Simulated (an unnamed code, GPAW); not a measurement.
# P$_{2}$Pd with GLLB-SC from a Python script

These are simulated results from GPAW 26.7.0, not measurements. The cell began as a database structure and was relaxed with r2SCAN in plane waves (unnamed code). All runs are without spin polarisation.

The symmetry is C2/c (No. 15, monoclinic); a = 6.892 Å, b = 5.864 Å, c = 5.886 Å, β = 121.7° in the conventional setting, 16.87 Å³ an atom. P is surrounded by 2 P at 2.21–2.23 Å and 2 Pd at 2.35 Å; Pd is surrounded by 4 P at 2.35 Å.

GLLB-SC is a model potential. Its fundamental gap is the Kohn-Sham gap plus a derivative discontinuity, which the script evaluates at the band edges among the listed k points. Its total energy isn't variational and serves nothing here.

run.py reads:

```python
import json
from ase import Atoms
from gpaw import GPAW, PW, FermiDirac

atoms = Atoms(['P', 'P', 'P', 'P', 'Pd', 'Pd'],
              cell=[[3.44592866, -2.93218641, -0.00011935], [3.44592866, 2.93218641, -0.00011935], [-3.09176916, 0.0, 5.00913505]],
              scaled_positions=[[0.062179168, 0.31037543, 0.334017166], [0.68962457, 0.937820832, 0.165982834], [0.31037543, 0.062179168, 0.834017166], [0.937820832, 0.68962457, 0.665982834], [0.5, 0.0, 0.5], [0.0, 0.5, 0.0]],
              pbc=True)
calc = GPAW(mode=PW(400), xc='GLLBSC', kpts={'size': (4, 4, 4), 'gamma': True},
            occupations=FermiDirac(0.02), maxiter=100, legacy_gpaw=True, txt='gpaw.txt')
atoms.calc = calc
res = {'energy': atoms.get_potential_energy(force_consistent=True)}
res['electrons'] = calc.get_number_of_electrons()
res['k'] = calc.get_ibz_k_points().tolist()
res['levels'] = [calc.get_eigenvalues(kpt=i).tolist() for i in range(len(res['k']))]
points = [[0.0, 0.0, 0.0], [-0.499984, 0.499984, 0.0], [-0.5, -0.5, 0.5], [-0.65375, -0.34625, 0.5], [-0.34625, 0.34625, 0.5], [0.0, 0.0, 0.5], [-0.5, 0.0, 0.5], [-0.5, 0.0, 0.0], [0.174479, -0.197917, 0.018229], [0.265625, 0.265625, 0.335937]]
bands = calc.fixed_density(kpts=points, symmetry='off', nbands=round(res['electrons']) // 2 + 6, convergence={'bands': -2}, txt='bands.txt')
res['points'] = [bands.get_eigenvalues(kpt=i).tolist() for i in range(len(points))]
homo, lumo = bands.get_homo_lumo()
potential = calc.hamiltonian.xc.response.calculate_discontinuity_potential(homo, lumo)
res['discontinuity'] = bands.hamiltonian.xc.response.calculate_discontinuity(potential)
json.dump(res, open('results.json', 'w'))
print('free energy (eV):', round(res['energy'], 5))
```

Command: `python run.py`.

The log gpaw.txt, trimmed of paths, versions and times, then the last line on the terminal. An iter line gives the energy in eV and the logarithms of the changes of orbitals (plane waves alone) and density (c: converged):

```
___ ___ ___ _ _ _
 |   |   |_  | | | |

 | | | | | . | | | |

 |__ |  _|___|_____|  26.7.0
 |___|_|

Input parameters:
  kpts: {gamma: True,
         size: (4, 4, 4)}
  maxiter: 100
  mode: {ecut: 400.0,
         name: pw}
  occupations: {fixmagmom: False,
                name: fermi-dirac,
                width: 0.02}
  xc: GLLBSC

System changes: positions, numbers, cell, pbc, initial_charges, initial_magmoms

Initialize ...

species:
  P:
    name:    Phosphorus
    Z:       15.0
    valence: 5
    core:    10
    charge:  0.0  # [|e|]
    compensation charges:
      type: gauss
      rc: 0.30  # [Å]
      lmax: 2
    cutoffs:
      filter: 1.69  # [Å]
      core: 1.81  # [Å]
    projectors
    | kind |    occ | energy [eV] | rcut [Å] |

    |------|--------|-------------|----------|

    |   3s |  2.000 |     -16.108 |    0.953 |

    |   3p |  3.000 |      -7.835 |    0.953 |

    |    s |        |      11.103 |    0.953 |

    |    p |        |      19.376 |    0.953 |

    |    d |        |       0.000 |    0.953 |

    Using partial waves for P as LCAO basis

  Pd:
    name:    Palladium
    Z:       46.0
    valence: 16
    core:    30
    charge:  0.0  # [|e|]
    compensation charges:
      type: gauss
      rc: 0.38  # [Å]
      lmax: 2
    cutoffs:
      filter: 2.38  # [Å]
      core: 2.28  # [Å]
    projectors
    | kind |    occ | energy [eV] | rcut [Å] |

    |------|--------|-------------|----------|

    |   5s |  0.000 |      -6.885 |    1.228 |

    |   4p |  6.000 |     -55.217 |    1.360 |

    |   5p |  0.000 |      -2.454 |    1.360 |

    |   4d | 10.000 |      -8.435 |    1.228 |

    |    s |        |      20.327 |    1.228 |

    |    d |        |      18.777 |    1.228 |

    Using partial waves for Pd as LCAO basis

Reference energy: -311465.606212  # eV

Spin-paired calculation

Convergence criteria:
 Maximum [total energy] change in last 3 cyles: 0.0005 eV / valence electron
 Maximum integral of absolute [dens]ity change: 0.0001 electrons / valence electron
 Maximum integral of absolute [eigenst]ate change: 4e-08 eV^2 / valence electron
 Maximum number of scf [iter]ations: 100
 (Square brackets indicate name in SCF output, whereas a 'c' in
 the SCF output indicates the quantity has converged.)

Symmetries present (total): 2

  ( 1  0  0)  (-1  0  0)
  ( 0  1  0)  ( 0 -1  0)
  ( 0  0  1)  ( 0  0 -1)

64 k-points: 4 x 4 x 4 Monkhorst-Pack grid + [1/8,1/8,1/8]
36 k-points in the irreducible part of the Brillouin zone
       k-points in crystal coordinates                weights
   0:     0.00000000    0.00000000    0.00000000          1/64
   1:     0.00000000    0.00000000    0.25000000          2/64
   2:     0.00000000    0.00000000    0.50000000          1/64
   3:     0.00000000    0.25000000   -0.25000000          2/64
   4:     0.00000000    0.25000000    0.00000000          2/64
   5:     0.00000000    0.25000000    0.25000000          2/64
   6:     0.00000000    0.25000000    0.50000000          2/64
   7:     0.00000000    0.50000000    0.00000000          1/64
   8:     0.00000000    0.50000000    0.25000000          2/64
   9:     0.00000000    0.50000000    0.50000000          1/64
          ...
  35:     0.50000000    0.50000000    0.50000000          1/64

Wave functions: Plane wave expansion
  Cutoff energy: 400.000 eV
  Number of coefficients (min, max): 1822, 1871
  Pulay-stress correction: 0.000000 eV/Ang^3 (de/decut=0.000000)
  Using FFTW library
  ScaLapack parameters: grid=1x1, blocksize=None
  Wavefunction extrapolation:
    Improved wavefunction reuse through dual PAW basis

Occupation numbers: Fermi-Dirac:
  width: 0.0200  # eV

Eigensolver
   Davidson(niter=2)

Densities:
  Coarse grid: 21*21*28 grid
  Fine grid: 42*42*56 grid
  Total Charge: 0.000000

Density mixing:
  Method: separate
  Backend: msr1
  Linear mixing parameter: 0.05
  old densities: 10
  Width of damping distribution: 1.1
  Damping of long wavelength oscillations: 20

Hamiltonian:
  XC and Coulomb potentials evaluated on a 42*42*56 grid
  Using the GLLBSC Exchange-Correlation functional
  External potential:
    NoExternalPotential

XC parameters: GLLBSC functional being used consists of
  -----------------------------------------------------------------------
  | Weight | Module     | Description                                   |

  -----------------------------------------------------------------------
  |  1.000 | SCREENING  | GGA_X_PBE_SOL with 2 nearest neighbor stencil |

  |  1.000 | RESPONSE   | eps=0.0500 eV                                 |

  |  1.000 | XC         | GGA_C_PBE_SOL with 2 nearest neighbor stencil |

  -----------------------------------------------------------------------

Total number of cores used: 1

Number of atoms: 6
Number of atomic orbitals: 40
Number of bands in calculation: 36
Number of valence electrons: 52
Bands to converge: occupied

... initialized

Initializing position-dependent things.

Density initialized from atomic densities
Creating initial wave functions:
  36 bands from LCAO basis set
Positions:
   0 P      0.251093    0.727758    1.673093    ( 0.0000,  0.0000,  0.0000)
   1 P      5.094880    0.727758    0.831236    ( 0.0000,  0.0000,  0.0000)
   2 P     -1.294792   -0.727758    4.177660    ( 0.0000,  0.0000,  0.0000)
   3 P      3.548996   -0.727758    3.335804    ( 0.0000,  0.0000,  0.0000)
   4 Pd     0.177080   -1.466093    2.504508    ( 0.0000,  0.0000,  0.0000)
   5 Pd     1.722964    1.466093   -0.000060    ( 0.0000,  0.0000,  0.0000)

Unit cell:
           periodic     x           y           z      points  spacing
  1. axis:    yes    3.445929   -2.932186   -0.000119    21     0.1975
  2. axis:    yes    3.445929    2.932186   -0.000119    21     0.1975
  3. axis:    yes   -3.091769    0.000000    5.009135    28     0.1789

  Lengths:   4.524615   4.524615   5.886465
  Angles:  113.580569 113.580569  80.789802

Effective grid spacing dv^(1/3) = 0.2016

iter:   1   -37.982081
iter:   2   -36.680999   -0.71  -1.13
iter:   3   -35.319621   -0.94  -1.19
iter:   4   -35.127171   -1.86  -1.44
iter:   5   -35.009694   -2.24  -1.64
iter:   6   -34.940024   -3.03  -2.00
iter:   7   -34.962899   -3.52  -2.46
iter:   8   -34.981253   -3.89  -2.97
iter:   9   -34.984429c  -4.79  -3.35
iter:  10   -34.985342c  -5.26  -3.50
iter:  11   -34.982719c  -5.54  -3.61
iter:  12   -34.984312c  -5.97  -4.14c
iter:  13   -34.983312c  -6.52  -4.34c
iter:  14   -34.983476c  -6.94  -4.66c
iter:  15   -34.983407c  -7.34  -4.94c
iter:  16   -34.983485c  -7.74c -5.28c

Converged after 16 iterations.

Energy contributions relative to reference atoms: (reference = -311465.606212)

Kinetic:       +111.505753
Potential:     -115.120085
External:        +0.000000
XC:             -31.429617
Entropy (-ST):   -0.000000
Local:           +0.060464
SIC:             +0.000000
--------------------------
Free energy:    -34.983485
Extrapolated:   -34.983485

GLLBSC response reference energy: 6.57655 eV (from HOMO)

Showing only first 2 kpts
 Kpt  Band  Eigenvalues  Occupancy
  0    24      5.03540    2.00000
  0    25      6.20582    2.00000
  0    26      7.78527    0.00000
  0    27      9.05714    0.00000

  1    24      4.92375    2.00000
  1    25      5.59721    2.00000
  1    26      7.78068    0.00000
  1    27      9.23311    0.00000

Fermi level: 6.96004

Gap: 0.774 eV
Transition (v -> c):
  (s=0, k=28, n=25, [0.50, 0.00, 0.50]) -> (s=0, k=9, n=26, [0.00, 0.50, 0.50])
Direct/indirect transitions are different
Direct gap: 0.774 eV
Transition at: (s=0, k=9, n=25, [0.00, 0.50, 0.50])

free energy (eV): -34.98349
```

The gap in the log is over the mesh alone; results.json adds the listed points. GLLB-SC gives a gap of 0.89 eV (0.611 eV Kohn-Sham over the listed points plus 0.277 eV discontinuity). On the same cell, plane-wave PBE (unnamed code, 6×6×6 k points and the special points) gives a gap of 0.33 eV and r2SCAN a gap of 0.55 eV; on shared hosts these took about 16 and 39 core-seconds on the 6-atom cell. Semilocal gaps usually lie below measured ones.

The runs are scalar-relativistic, without spin-orbit coupling.
